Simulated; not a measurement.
AgBr: all-electron results

```
CELL_PARAMETERS angstrom
0.00000 2.89217 2.89217
2.89217 0.00000 2.89217
2.89217 2.89217 0.00000
ATOMIC_POSITIONS crystal
Ag 0.00000 0.00000 0.00000
Br 0.50000 0.50000 0.50000
```

Atom numbers follow the list: Ag1, Br2.

The cell is the one relaxed in the Materials Project (mp-23231), not relaxed further here; entries there can be hypothetical.

Levels of theory: DFT, r2SCAN, all-electron LAPW, scalar-relativistic; DFT, r2SCAN, PAW with the program's default frozen-core files, scalar-relativistic.

For LAPW: a Γ-centred 7×7×7 k mesh, Fermi–Dirac smearing of 0.02 eV, basis error target 1 meV/atom, no spin polarisation. PAW takes a cutoff of 500 eV at this cell (files made with PBE, cores remade for this functional). The runs share mesh, smearing and spin set-up. Values come from LAPW unless marked.

| Property | Result |
| --- | --- |
| Smallest direct gap on the path | 3.21 eV |
| Band gap | 1.30 eV, indirect from L (0.5, 0.5, 0.5) to Γ |
| Pressure at this cell | 0.02 GPa |
| Volume per atom | 24.19 Å³ |

Task: Give the computed value. Löwdin charges (with 0.07 e of the cell spilling out of the atomic basis, so their sizes and signs hang on that basis).

Result: Ag1 0.56, Br2 -0.49 e.

Task: Bader charges (from the PAW run): what does the calculation give?

Result: Ag1 +0.54, Br2 -0.54 e.

Time and hardware: of two timed runs behind this (inputs of 2 atoms), the shorter needed 28 s of wall time and the longer 30 s, on one thread of Arm Neoverse N1. Launch command: `dft run input.yaml --threads 1 --pin off --max-ram 2048MiB --backend cpu --events-out ev --progress --plain --runs-dir out`. The hosts were shared with other jobs. The program was a development build.
